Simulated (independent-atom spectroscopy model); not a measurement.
## Neutron scattering length density of Li₂H₂Pt

Material: Li₂H₂Pt, density 7.167 g/cm³ (from a DFT-relaxed cell). Calculated from tabulated bound coherent scattering lengths (real part) and cross sections, with absorption scaled as 1/v; nuclear scattering only.

Wavelength 4 Å, hydrogen as the natural mixture.

| Quantity | Value |
| --- | --- |
| Scattering length density | -0.344 × 10⁻⁶ Å⁻² |
| Critical q | none (negative SLD) |
| Absorption coefficient | 6.92 cm⁻¹ |
| Incoherent coefficient | 3.32 cm⁻¹ |
| N × coherent cross section (no crystal structure) | 0.327 cm⁻¹ |
| 1/e length, absorption and incoherent | 0.977 mm |
| X-ray scattering length density at Cu Kα (rₑNΣf₁, Henke) | 47.2 × 10⁻⁶ Å⁻² |
